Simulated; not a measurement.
GaSe, space group R3m: an equation of state with a fit, run with the DFT code, driven from Python.

Script `run_eos.py`:
```python
"""Energy against volume for GaSe, with a fit."""

from dataclasses import dataclass
import logging
import sys

import dft as az
import numpy as np

logging.basicConfig(stream=sys.stdout, format="%(levelname)s:%(name)s:%(message)s")
logger = logging.getLogger("run")
logger.setLevel(logging.INFO)


@dataclass(frozen=True)
class RunConfig:
    occupations: str = "fixed"
    dispersion: str = "D3(BJ)"
    cutoff_ev: int = 500
    kgrid: tuple[int, ...] = (6, 6, 6)


opts = RunConfig()

vectors0 = np.array([
    [1.88709, 1.089512, 8.704699],
    [-1.88709, 1.089512, 8.704699],
    [0.0, -2.179024, 8.704699],
])
sites = [
    ("Ga", [0.953187, 0.953187, 0.953187]),
    ("Ga", [0.04646, 0.04646, 0.04646]),
    ("Se", [0.242328, 0.242328, 0.242328]),
    ("Se", [0.424025, 0.424025, 0.424025]),
]


def crystal_on(cell):
    crystal = az.Crystal(lattice=az.Lattice.of(cell))
    for symbol, position in sites:
        crystal = crystal.atom(symbol, position)
    return crystal


def main() -> None:
    # scale the volume, keep shape and fractions
    volumes, energies, pressures = [], [], []
    for scale in np.linspace(0.94, 1.06, 7):
        cell = vectors0 * scale ** (1 / 3)
        calculation = (
            crystal_on(cell).calculation()
            .occupations(opts.occupations)
            .functional(az.Functional.PBESOL, dispersion=opts.dispersion)
            .basis(opts.cutoff_ev)
            .kpoints(*opts.kgrid)
            .stress()
        )
        rep = calculation.run().report
        volumes.append(abs(np.linalg.det(cell)) / len(sites))
        energies.append(rep["free_energy_ev"] / len(sites))
        pressures.append(np.trace(rep["stress_gpa"]) / 3)
        logger.info(f"V = {volumes[-1]:8.4f} A^3/atom  F = {energies[-1]:.5f} eV/atom  P = {pressures[-1]:8.3f} GPa")

    # third-order Birch-Murnaghan: a cubic in V^(-2/3)
    x = np.array(volumes) ** (-2 / 3)
    poly = np.polynomial.Polynomial.fit(x, energies, 3).convert()
    roots = poly.deriv().roots()
    x0 = min((r.real for r in roots if abs(r.imag) < 1e-9 and poly.deriv(2)(r.real) > 0), key=lambda r: abs(r - x.mean()))
    v0 = x0 ** -1.5
    b0 = 4 / 9 * poly.deriv(2)(x0) * v0 ** (-7 / 3) * 160.21766
    b1 = 4 + 2 / 3 * x0 * poly.deriv(3)(x0) / poly.deriv(2)(x0)
    logger.info(f"V0 = {v0:.4f} A^3/atom, B0 = {b0:.1f} GPa, dB/dP = {b1:.2f}")


if __name__ == "__main__":
    main()
```

From its runs, with one value withheld:

| V (Å³/atom) | F less the lowest row shown (meV/atom) |
| --- | --- |
| 25.235 | 2.77 |
| 25.772 | 0.00 |
| 26.308 | 1.32 |
| 26.845 | 6.28 |
| 27.382 | 14.48 |
| 27.919 | 25.57 |
| 28.456 | ? |

What is the missing energy at 28.456 Å³ an atom?

A third-order Birch-Murnaghan fit, E = E0 + (9 V0 B0 / 16) [(t - 1)³ B' + (t - 1)² (6 - 4t)] with t = (V0/V)^(2/3), through the 6 rows shown gives V0 = 25.857 Å³, B0 = 57.6 GPa, B' = 4.55 and E0 = -0.05 meV. At V = 28.456 Å³, t = 0.93815, and the fit extrapolates to 39.25 meV. The run gave 39.24 meV, a miss of 0.00 meV.

What to keep in mind:
- Shape and fractional positions are held along the curve, so the bulk modulus is an upper value where they are free to relax.
- Pressure is positive in compression.
- This cell is a computed structure, which may not be the phase found in nature.
- Hardware and time: 74 s on 1 thread of Arm Neoverse V2 (shared host), peak memory 0.48 GiB.
